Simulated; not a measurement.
# MnAlGe (P4/nmm): band structure with PBEsol

Aim: the band structure of MnAlGe with PBEsol.

Everything below comes from runs of the program. Logs are shortened: lines on timing, memory, paths and dates and some standing lists are left out, and cuts for length are marked.

## 1. Starting point

The structure is tetragonal, space group P4/nmm (No. 129). The conventional cell has a = 3.914 Å, b = 3.914 Å, c = 5.933 Å, α = 90.00°, β = 90.00°, γ = 90.00°. Ge (site symmetry 4mm) has 4 Mn at 2.57 Å and 5 Al at 2.65 to 2.77 Å as nearest neighbours. Around Mn (site symmetry -4m2) lie 4 Al at 2.54 Å and 4 Ge at 2.57 Å and 4 Mn at 2.77 Å. Al (site symmetry 4mm) is surrounded by 4 Mn at 2.54 Å and 5 Ge at 2.65 to 2.77 Å.

## 2. Band structure, PBEsol, non-collinear spin, ferromagnetic start, spin-orbit coupling

Contents of input.yaml:

```yaml
crystal:
  lattice:
    - [3.914, 0.0, 0.0]
    - [0.0, 3.914, 0.0]
    - [0.0, 0.0, 5.933]
  atoms:
    - { symbol: Ge, position: [0.0, 0.5, 0.72] }
    - { symbol: Ge, position: [0.5, 0.0, 0.28] }
    - { symbol: Mn, position: [0.5, 0.5, 0.0], spin: 4.0, spin_axis: [0.0, 0.0, 4.0] }
    - { symbol: Mn, position: [0.0, 0.0, 0.0], spin: 4.0, spin_axis: [0.0, 0.0, 4.0] }
    - { symbol: Al, position: [0.0, 0.5, 0.273] }
    - { symbol: Al, position: [0.5, 0.0, 0.727] }
hamiltonian:
  xc: pbesol
  pseudopotentials: { kind: paw_fr }
magnetization:
  noncollinear: true
  spin_orbit: true
kpoints:
  mp_grid: { grid: [7, 7, 5] }
  band_path:
    path:
      - [[0.0, 0.0, 0.0], [0.0, 0.5, 0.0], [0.5, 0.5, 0.0], [0.0, 0.0, 0.0], [0.0, 0.0, 0.5], [0.0, 0.5, 0.5], [0.5, 0.5, 0.5], [0.0, 0.0, 0.5]]
      - [[0.0, 0.5, 0.0], [0.0, 0.5, 0.5]]
      - [[0.5, 0.5, 0.0], [0.5, 0.5, 0.5]]
    npoints: 14
scf:
  occupations: { method: fermi_dirac, width: 0.05 }
  n_extra_bands: 15
output:
  forces: true
  stress: true
  eigenvalues: true
  fatbands: false
  write_density: true
  write_potential: true
  elf: true
  volumetric_format: npy
```

Potentials or basis: built-in PAW.

Command:

```
$ dft run input.yaml --threads 2 --pin off --max-ram 5632MiB --backend cpu --events-out ev --progress --plain --runs-dir out
```

Log:

```text
Warning: output.stress: scf.convergence.dr2_threshold = 1e-7 eV (the SCF's general default) is looser than the 6e-10 eV advised for a printed stress (1e-10 eV for each atom of the cell: 6). What an SCF threshold leaves in a stress goes as its square root, and in the free energy as the threshold itself, and one threshold admits the most on a small cell: of the crystals measured, under no hybrid functional and no lock of the moments, on runs that ended without the residual-converged pass, on stresses that held no estimate of that error, the worst erred by over 100 MPa in a component at 1e-7 eV an atom and by under 5 at 1e-10. Set scf.convergence.dr2_threshold to 6e-10 eV or tighter. The threshold is an SCF's pass mark: one that does not reach it within its budget of iterations ends unconverged, or closes short of it on a stop that the run arms, and scf.convergence.dr2_threshold's page says what that costs each kind of run
Warning: RAYON_NUM_THREADS=2 ignored (pool sized by the plan → 2); use --threads N
scf.n_extra_bands = 15 over 64 filled bands (N_el = 64.0): the run solves 79 bands
Engine: dft, aarch64-unknown-linux-gnu
Pseudopotentials: kind: paw_fr
Pseudopotential: Ge, paw_fr, valence charge 14, recommended cutoff 420 eV (normal), Ge.paw#standard-fr
Pseudopotential: Mn, paw_fr, valence charge 15, recommended cutoff 420 eV (normal), Mn.paw#standard-fr
Pseudopotential: Al, paw_fr, valence charge 3, recommended cutoff 420 eV (normal), Al.paw#standard-fr
Functional definition: PBEsol
  exchange = pbesol_x
  correlation = pbesol_c
Crystal: 6 atoms, lattice volume = 90.890 Å³
Basis set: ecut = 420 eV, 1787 PW (Γ), exchange–correlation on 54×54×80 points (8 copies of the dense FFT grid, shifted against one another)
Bands: 79, of which v1, the nominal top of the filled ones, is band 64 counted from 1 (63 counted from 0)
Symmetry: 8 space group operations + 8 with time reversal
Magnetic group: BNS 129.417 (UNI 1077), of the structure as read, at distance tolerance 4.5e-5 Å
k-points: 30 of 245 (time reversal used)
[... 71 lines left out ...]
  E_vpaw       = -1233.281829  (= ΣTr[D̂ρ^β])
  E_aug_tail   = 0.000426  (compensation charges beyond the density's cutoff)
  E_ewald      = -5967.444322
  E_core_change = 2.221467  (= ΣΔE_core)
  E_smearing   = -0.026253  (= −TS)
  E_closure    = -0.000000  (closes the sum)
  Σ components = -17295.285942   (vs F -17295.285942, Δ=0.00e0)
--- Forces (eV/Å), atoms counted from 1 ---
  atom   1  Ge     0.00000000     0.00000000     0.04097979
  atom   2  Ge     0.00000000     0.00000000    -0.04097979
  atom   3  Mn     0.00000000    -0.00000000     0.00000000
  atom   4  Mn     0.00000000    -0.00000000     0.00000000
  atom   5  Al     0.00000000     0.00000000     0.75869202
  atom   6  Al     0.00000000    -0.00000000    -0.75869202
  max |Σ_I F_I| component: 8.67e-18 eV/Å
--- Stress (GPa, compression-positive) ---
       -4.807498       0.000000       0.000000
        0.000000      -4.807498       0.000000
        0.000000       0.000000      -7.088636
  P = ⅓ Tr σ = -5.5679 GPa (-55.679 kbar)
--- Band table (eV; the first three rows and the last of 30) ---
  k-point 0: bands = ["-67.5663", "-67.5396", "-65.6766", "-65.6479", "-37.1223", "-37.0115", "-36.6151", "-36.6044", "-36.1437", "-36.0161", "-34.8843", "-34.7726", "-34.4262", "-34.4024", "-34.2871", "-34.1476", "-12.6360", "-12.6355", "-12.6282", "-12.6277", "-12.5918", "-12.5908", "-12.5902", "-12.5895", "-12.0638", "-12.0632", "-12.0521", "-12.0514", "-12.0255", "-12.0202", "-12.0199", "-12.0147", "-12.0078", "-12.0068", "-12.0042", "-12.0030", "0.1848", "0.2158", "2.9467", "2.9520", "5.7885", "5.9630", "6.8971", "7.6649", "8.4232", "8.4361", "9.3082", "9.3183", "9.3462", "9.6169", "9.6450", "9.6816", "9.7125", "10.1938", "10.4405", "10.5238", "10.7974", "10.8197", "10.8687", "11.0145", "11.4013", "11.4507", "11.4575", "12.5548", "12.6013", "12.6160", "12.8725", "12.8954", "13.6547", "13.8018", "14.8785", "14.9722", "15.4773", "15.6658", "15.7560", "16.1106", "16.1339", "16.1404", "16.2849"]
  k-point 1: bands = ["-67.5663", "-67.5396", "-65.6766", "-65.6479", "-37.1223", "-37.0115", "-36.6151", "-36.6044", "-36.1437", "-36.0161", "-34.8843", "-34.7726", "-34.4262", "-34.4024", "-34.2871", "-34.1476", "-12.6363", "-12.6351", "-12.6286", "-12.6273", "-12.5919", "-12.5910", "-12.5901", "-12.5893", "-12.0639", "-12.0631", "-12.0522", "-12.0513", "-12.0255", "-12.0201", "-12.0200", "-12.0147", "-12.0077", "-12.0069", "-12.0040", "-12.0031", "0.3445", "0.3750", "2.4357", "2.4434", "6.2427", "6.5285", "7.1411", "7.8438", "8.2981", "8.3178", "9.0391", "9.0887", "9.3191", "9.8968", "9.9555", "10.0385", "10.0957", "10.1950", "10.3246", "10.4297", "10.4470", "10.5720", "10.8225", "10.8703", "11.3046", "11.4012", "11.5345", "12.5483", "12.5950", "12.6155", "13.5167", "13.6542", "13.7201", "13.8044", "14.0037", "14.0506", "14.7067", "14.7341", "15.0476", "15.3349", "15.4507", "15.7552", "16.4143"]
  k-point 2: bands = ["-67.5663", "-67.5396", "-65.6766", "-65.6479", "-37.1223", "-37.0115", "-36.6151", "-36.6044", "-36.1437", "-36.0161", "-34.8843", "-34.7726", "-34.4262", "-34.4024", "-34.2871", "-34.1476", "-12.6367", "-12.6348", "-12.6289", "-12.6270", "-12.5921", "-12.5911", "-12.5899", "-12.5891", "-12.0640", "-12.0629", "-12.0522", "-12.0512", "-12.0256", "-12.0201", "-12.0201", "-12.0146", "-12.0074", "-12.0070", "-12.0037", "-12.0033", "0.8119", "0.8422", "1.5589", "1.5760", "6.6142", "7.2804", "7.8703", "8.1504", "8.1759", "8.2837", "8.8349", "8.8882", "9.3203", "9.9607", "10.0002", "10.1848", "10.1967", "10.3577", "10.4176", "10.4919", "10.5452", "10.6557", "10.7057", "10.8578", "10.8914", "11.4010", "11.6771", "12.5385", "12.5858", "12.6151", "13.0613", "13.1034", "13.6528", "13.8023", "13.8676", "13.8864", "14.0988", "14.5615", "14.5871", "14.7165", "14.7189", "15.1837", "16.5974"]
  k-point 29: bands = ["-67.5535", "-67.5521", "-65.6628", "-65.6614", "-37.0764", "-37.0709", "-36.6098", "-36.6093", "-36.0806", "-36.0743", "-34.8425", "-34.8370", "-34.4145", "-34.4133", "-34.2142", "-34.2073", "-12.6342", "-12.6341", "-12.6263", "-12.6262", "-12.5900", "-12.5899", "-12.5890", "-12.5889", "-12.0611", "-12.0611", "-12.0493", "-12.0493", "-12.0237", "-12.0235", "-12.0182", "-12.0180", "-12.0042", "-12.0042", "-12.0004", "-12.0004", "3.2790", "3.2958", "3.4058", "3.4273", "5.9845", "6.1777", "6.4776", "6.5633", "6.6485", "6.8519", "7.5908", "7.6675", "7.7231", "7.8079", "8.0946", "8.3434", "9.4481", "9.5327", "9.9006", "9.9874", "10.1580", "10.2384", "10.4119", "10.4440", "10.8727", "10.9749", "11.0991", "11.1014", "12.3112", "12.4575", "12.8818", "12.9320", "12.9329", "12.9513", "14.0252", "14.0931", "14.2594", "14.6529", "14.6685", "14.9523", "16.0574", "16.4099", "16.5268"]
```

It took 3.5 min on 2 threads of Arm Neoverse V2, shared host; peak memory 1.3 GiB.

Results:

- Free energy: -17295.2859 eV
- Pressure: -5.6 GPa
- Largest force: 0.759 eV/Å
- Band gap on the k mesh: none (metal or under the smearing width)
- Net moment: 3.44 μB per cell
- Absolute moment: 3.93 μB per cell

Forces on the atoms (eV/Å):
```
Ge   0.000  0.000  0.041
Ge   0.000  0.000 -0.041
Mn   0.000  0.000  0.000
Mn   0.000  0.000  0.000
Al   0.000  0.000  0.759
Al   0.000  0.000 -0.759
```

Levels at the corners of the path, in eV from the Fermi level:
```csv
point,band 60,band 61,band 62,band 63,band 64,band 65,band 66,band 67,band 68,band 69
Γ,-1.17,-0.78,-0.73,-0.72,0.37,0.42,0.44,0.69,0.71,1.47
X,-1.20,-0.98,-0.98,-0.88,-0.88,0.10,0.10,0.53,0.53,1.08
M,-1.78,-1.68,-1.68,-1.07,-1.07,0.12,0.12,0.22,0.22,0.78
Γ,-1.17,-0.78,-0.73,-0.72,0.37,0.42,0.44,0.69,0.71,1.47
Z,-1.31,-1.28,-0.78,-0.48,0.36,0.40,0.43,0.73,0.77,1.47
R,-1.49,-1.31,-1.31,0.06,0.06,0.63,0.63,1.14,1.14,1.64
A,-1.78,-1.26,-1.26,-1.06,-1.06,0.23,0.23,0.77,0.77,0.80
Z,-1.31,-1.28,-0.78,-0.48,0.36,0.40,0.43,0.73,0.77,1.47
X,-1.20,-0.98,-0.98,-0.88,-0.88,0.10,0.10,0.53,0.53,1.08
R,-1.49,-1.31,-1.31,0.06,0.06,0.63,0.63,1.14,1.14,1.64
M,-1.78,-1.68,-1.68,-1.07,-1.07,0.12,0.12,0.22,0.22,0.78
A,-1.78,-1.26,-1.26,-1.06,-1.06,0.23,0.23,0.77,0.77,0.80
```

Moments on the atoms (μB; x, y, z):
```
Ge   0.00  0.00 -0.02
Ge   0.00  0.00 -0.02
Mn   0.00  0.00  1.66
Mn   0.00  0.00  1.66
Al   0.00  0.00  0.01
Al   0.00  0.00  0.01
```

Caveat: the PAW data sets come from PBE, with cores solved anew for the run's functional, which leaves a small shift of forces and pressure; the thresholds are loose for stress.
